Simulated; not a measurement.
Geometry optimisation: input, command and trajectory.

```yaml
crystal:
  lattice:
    - [3.184888917, 0.0, 0.0]
    - [-1.5924444585, 2.7581947103, 0.0]
    - [0.0, 0.0, 21.6140785979]
  atoms:
    - { symbol: Mo, position: [0.33333333, 0.66666667, 0.15108382] }
    - { symbol: W, position: [0.66666667, 0.33333333, 0.45078614] }
    - { symbol: S, position: [0.33333333, 0.66666667, 0.52289728] }
    - { symbol: S, position: [0.66666667, 0.33333333, 0.07936176] }
    - { symbol: S, position: [0.66666667, 0.33333333, 0.22283273] }
    - { symbol: S, position: [0.33333333, 0.66666667, 0.37864326] }
basis:
  ecutwfc: 420
kpoints:
  mp_grid: { grid: [12, 12, 1] }
hamiltonian:
  xc: pbe
  dispersion: d3bj
scf:
  occupations: { method: gaussian, width: 0.02 }
output:
  forces: true
  stress: true
  eigenvalues: true
relax:
  adjacent_minimum: "off"
  f_tol: 0.02
  max_steps: 70
  cell: { stress_tol: 0.1 }
```

```bash
dft run input.yaml --threads 4 --pin off --max-ram 9216MiB --backend cpu --events-out ev --progress --plain --runs-dir out
```

Theory: DFT PBE+D3(BJ), scalar-relativistic, plane waves, PAW.

Of 6 frames 5 are shown, positions in Å and forces in eV/Å; the SCF threshold varies from step to step. Steps run on the plane waves of an earlier cell, with a Pulay correction in the pressure. The basis is chosen afresh for the last frame, the zero of the energies, and at times for earlier ones too; energy and pressure can step there, also at an unchanged geometry. Where two frames share a geometry here, they differ by under 2 meV/atom and 0.3 GPa. The mark taken_back stands on steps that the optimiser undid.

```xyz
6
Lattice="3.1849 0.0000 0.0000 -1.5924 2.7582 0.0000 0.0000 0.0000 21.6141" Properties=species:S:1:pos:R:3:forces:R:3 pbc="T T T" step=1 free_energy_over_end_meV_per_atom=8.66 pressure_GPa=-0.80
Mo    0.0000    1.8388    3.2655    0.0000    0.0000    0.0519
W     1.5924    0.9194    9.7433    0.0000    0.0000   -0.0575
S     0.0000    1.8388   11.3019    0.0000    0.0000    0.1580
S     1.5924    0.9194    1.7153    0.0000    0.0000   -0.1212
S     1.5924    0.9194    4.8163    0.0000    0.0000    0.1874
S     0.0000    1.8388    8.1840    0.0000    0.0000   -0.2186
6
Lattice="3.1117 0.0000 0.0000 -1.5559 2.6948 0.0000 0.0000 0.0000 21.2734" Properties=species:S:1:pos:R:3:forces:R:3 pbc="T T T" step=2 free_energy_over_end_meV_per_atom=7.62 pressure_GPa=0.47
Mo    0.0000    1.7966    3.3289    0.0000    0.0000    0.0193
W     1.5559    0.8983    9.4747    0.0000    0.0000   -0.0131
S     0.0000    1.7966   11.0843    0.0000    0.0000   -0.3305
S     1.5559    0.8983    1.7307    0.0000    0.0000    0.3188
S     1.5559    0.8983    4.9268    0.0000    0.0000   -0.3302
S     0.0000    1.7966    7.8659    0.0000    0.0000    0.3356
6
Lattice="3.1584 0.0000 0.0000 -1.5792 2.7352 0.0000 0.0000 0.0000 21.2552" Properties=species:S:1:pos:R:3:forces:R:3 pbc="T T T" step=3 free_energy_over_end_meV_per_atom=0.34 pressure_GPa=-0.20
Mo    0.0000    1.8235    3.4041    0.0000    0.0000    0.0077
W     1.5792    0.9117    9.3887    0.0000    0.0000   -0.0065
S     0.0000    1.8235   10.9657    0.0000    0.0000   -0.0221
S     1.5792    0.9117    1.8373    0.0000    0.0000    0.0299
S     1.5792    0.9117    4.9703    0.0000    0.0000   -0.0963
S     0.0000    1.8235    7.8124    0.0000    0.0000    0.0872
6
Lattice="3.1481 0.0000 0.0000 -1.5741 2.7263 0.0000 0.0000 0.0000 21.3654" Properties=species:S:1:pos:R:3:forces:R:3 pbc="T T T" step=4 free_energy_over_end_meV_per_atom=0.90 pressure_GPa=0.89 taken_back
Mo    0.0000    1.8176    3.3912    0.0000    0.0000   -0.0821
W     1.5741    0.9088    9.4681    0.0000    0.0000    0.0770
S     0.0000    1.8176   11.0391    0.0000    0.0000    0.1835
S     1.5741    0.9088    1.8315    0.0000    0.0000   -0.1846
S     1.5741    0.9088    4.9439    0.0000    0.0000    0.2796
S     0.0000    1.8176    7.9036    0.0000    0.0000   -0.2732
6
Lattice="3.1553 0.0000 0.0000 -1.5777 2.7326 0.0000 0.0000 0.0000 21.3236" Properties=species:S:1:pos:R:3:forces:R:3 pbc="T T T" step=6 free_energy_over_end_meV_per_atom=0.00 pressure_GPa=-0.01
Mo    0.0000    1.8217    3.3971    0.0000    0.0000   -0.0060
W     1.5777    0.9109    9.4370    0.0000    0.0000    0.0057
S     0.0000    1.8217   11.0137    0.0000    0.0000    0.0067
S     1.5777    0.9109    1.8310    0.0000    0.0000   -0.0052
S     1.5777    0.9109    4.9613    0.0000    0.0000   -0.0077
S     0.0000    1.8217    7.8620    0.0000    0.0000    0.0065
```

It took 52 s on 4 threads of Intel(R) Xeon(R) Processor @ 2.50GHz (Skylake/Cascade Lake), on a shared host, peak memory 0.59 GiB.

Spin–orbit coupling is left out, which can shift energies with elements as heavy as these.